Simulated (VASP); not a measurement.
# CaH2O2 (Portlandite): electric field gradients with LDA

CaH2O2 (Portlandite):

```xyz
5
Lattice="3.5890 0.0000 0.0000 -1.7945 3.1082 0.0000 0.0000 0.0000 4.9110" Properties=species:S:1:pos:R:3 pbc="T T T"
Ca    0.0000    0.0000    0.0000
O     1.7945    1.0361    1.1497
O     0.0000    2.0721    3.7613
H     1.7945    1.0361    2.1044
H     0.0000    2.0721    2.8066
```

```
Program                : VASP 6.6.1
Task                   : electric field gradients
Functional             : LDA
Potentials or basis    : VASP PAW LDA potentials, release 64 (Ca_sv_GW, O_GW, H_GW)
Cutoff                 : 600 eV
k mesh                 : 9 × 9 × 6
Occupations            : fermi-dirac, width 0.05 eV
Spin                   : no spin polarisation
Further INCAR settings : ALGO = Fast; EDIFF = 1e-08
```

```json
{"Pressure": "-2.8 GPa", "Largest force": "1.408 eV/Å", "Band gap on the k mesh": "3.95 eV, direct"}
```

Forces in eV/Å, atoms in the order of the input:
```
Ca   0.000  0.000  0.000
O    0.000  0.000 -1.408
O    0.000  0.000  1.408
H    0.000  0.000  1.214
H    0.000  0.000 -1.214
```

Stress tensor (GPa, compression positive):
```
-5.30  0.00  0.00
 0.00 -5.30  0.00
 0.00  0.00  2.20
```

Levels at points of the mesh, in eV from the valence-band top:
| k point | band 9 | band 10 | band 11 | band 12 | band 13 | band 14 | band 15 | band 16 |
| --- | --- | --- | --- | --- | --- | --- | --- | --- |
| (0.00, 0.00, 0.00) | -1.13 | -1.13 | 0.00 | 0.00 | 3.95 | 7.44 | 7.85 | 8.20 |
| (0.00, 0.00, 0.50) | -0.98 | -0.98 | -0.20 | -0.20 | 5.42 | 7.04 | 7.69 | 8.26 |

Electric field gradients, principal values (V/Å²):
| atom | Vxx | Vyy | Vzz |
| --- | --- | --- | --- |
| 1 Ca | -10.966 | -10.967 | 21.933 |
| 2 O | -57.900 | -57.901 | 115.801 |
| 3 O | -57.900 | -57.901 | 115.801 |
| 4 H | -23.805 | -23.805 | 47.610 |
| 5 H | -23.805 | -23.805 | 47.610 |

Wall time 67 s on 1 thread of Intel(R) Xeon(R) 6975P-C (Granite Rapids) (shared host), peak memory 0.22 GiB.

Caveat: an odd mesh through Γ misses points on the zone boundary, where band edges often lie; forces of over 1 eV/Å show positions far from the minimum, so gaps and moduli don't describe the material at rest.
